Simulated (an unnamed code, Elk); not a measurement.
# Bi: a sweep of one setting

```xyz
2
Lattice="4.5390 0.0000 0.0000 -2.2695 3.9309 0.0000 0.0000 0.0000 11.8290" Properties=species:S:1:pos:R:3 pbc="T T T"
Bi    0.0000    2.6206    2.9573
Bi    2.2695    1.3103    8.8718
```

Atom numbers follow the list: Bi1, Bi2.

The geometry is COD entry 9011614, unchecked; take it as a test cell.

Spin–orbit coupling is left out, though it moves levels of the heavy atoms by tenths of an eV or more.

Sphere radii of the base run: Bi 2.80 bohr.

These are results of Elk 11.2.3 with local patches, DFT, PBE, all-electron APW+lo, Dirac cores, scalar-relativistic bands, not measurements.

Sampling and basis: a Γ-centred 7×7×3 k mesh, Fermi–Dirac smearing of 0.0544 eV, R·Kmax = 8 on the mean sphere radius, lmax = 10, no spin polarisation; the unnamed code's LAPW agrees with Elk's plain run of this crystal in finding no gap (where the two part, Elk's levels and gaps are left out). One setting is then changed at a time.

| smearing | free energy less the base's (meV/atom) | Bi1 1s below the Fermi level (eV) | charge in the sphere of Bi1 (e) | loops | basis size at Γ |
| --- | --- | --- | --- | --- | --- |
| Fermi–Dirac 0.0544 eV (base) | 0.0 | 90518.94 | 80.874 | 16 | 579 |
| Gaussian 0.0544 eV | ? | 90518.95 | 80.873 | 16 | 579 |
| Fermi–Dirac 0.136 eV | -80.2 | 90518.89 | 80.881 | 16 | 579 |
| Fermi–Dirac 0.272 eV | -332 | 90518.82 | 80.894 | 16 | 579 |
| Fermi–Dirac 0.00544 eV | ? | 90518.94 | 80.873 | 16 | 579 |

Give the missing entry: row "Fermi–Dirac 0.00544 eV", column "free energy less the base's (meV/atom)".

13.5.

Fill in "free energy less the base's (meV/atom)" for the row "Gaussian 0.0544 eV".

12.1.

Wall-clock with 2 atoms in the input: unnamed code, 6.2 s, on one thread of Arm Neoverse N1 or Arm Neoverse V1 (where recorded). Time covers all that its run computed. Some hosts were shared, and the unnamed code was a development build.
